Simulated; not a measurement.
# Stationary points along a deformation path in KIO3

Theory: DFT PBE, scalar-relativistic, plane waves, PAW. Settings: plane waves to 420 eV, k-mesh 6×6×6 (Γ-centred), Gaussian smearing 0.05 eV. No spin polarisation. Energies are free energies at this smearing, counted from the undisturbed cell; pressure is positive in compression.

Zero of the scan (as given, not relaxed at this level; it stands at 5.8 GPa, and it needn't be the usual structure):

```yaml
crystal:
  lattice:
    - [3.16980, 1.83008, 2.64140]
    - [-3.16980, 1.83008, 2.64140]
    - [0.00000, -3.66017, 2.64140]
  atoms:
    - { symbol: K, position: [0.00930, 0.00930, 0.00930] }
    - { symbol: I, position: [0.50000, 0.50000, 0.50000] }
    - { symbol: O, position: [0.54420, 0.10720, 0.54420] }
    - { symbol: O, position: [0.54420, 0.54420, 0.10720] }
    - { symbol: O, position: [0.10720, 0.54420, 0.54420] }
```

At fixed volume and fractional coordinates, lengths along (0.000, 0.000, 1.000) are scaled against those across it; ρ is that ratio over its starting value. V = 18.387 Å³/atom. Δσ is the stress along the axis less the mean stress across it (compression positive).

| ρ | ΔE (meV/atom) | Δσ (GPa) | space group |
| --- | --- | --- | --- |
| 0.800 | 83.8 | 12.09 | R3m |
| 0.850 | 37.6 | 7.93 | R3m |
| 0.920 | 4.6 | 3.06 | R3m |
| 0.960 | -1.4 | 0.65 | R3m |
| 1.000 | 0.0 | -1.55 | R3m |
| 1.050 | 10.5 | -4.05 | R3m |
| 1.100 | 29.0 | -6.33 | R3m |
| 1.200 | 84.7 | -10.37 | R3m |
| 1.300 | 159.1 | -13.94 | R3m |

**Question.** How does the stress give the slope of the energy, and where is the energy stationary?

**Answer.** Along the path d ln(length) is 2/3 d ln ρ on the axis and −1/3 d ln ρ across it, so dE/d ln ρ = −(2/3) V Δσ: the energy falls with ρ where Δσ is positive. Δσ vanishes or changes sign between ρ = 0.960 and 1.000, a minimum (near 0.97 by linear interpolation). Pairs of stationary points between two samples would go unseen, and could change a minimum read from distant neighbours into a maximum.

**Question.** Integrate that slope from ρ = 1 to 1.200 by the trapezoid rule.

**Answer.** With V/N in Å³ and 1 eV/Å³ = 160.2 GPa the slopes at ρ = 1.000, 1.050, 1.100, 1.200 are 118, 310, 484, 793 meV/atom per unit of ln ρ. The steps add 10.4 + 18.5 + 55.6 = 84.5 meV/atom, against 84.7 from the energies; the trapezoid rule misses the curvature of the slope within each step.

**Question.** Is the start the lowest point of the path?

**Answer.** No: ρ = 0.960 lies 1.4 meV/atom lower, with no sampled rise above the start on the way. Volume and inner coordinates are held, so a relaxed structure there would lie lower still.

Forces appear on the atoms along this scan, and letting them relax would lower the energy and soften the response.

Time and hardware: 9 of the runs behind this (PBE single point; inputs of 5 atoms) needed 8.2 to 9 s of wall time each (median 8.6 s), on one thread (processor not recorded). The program was a development build.
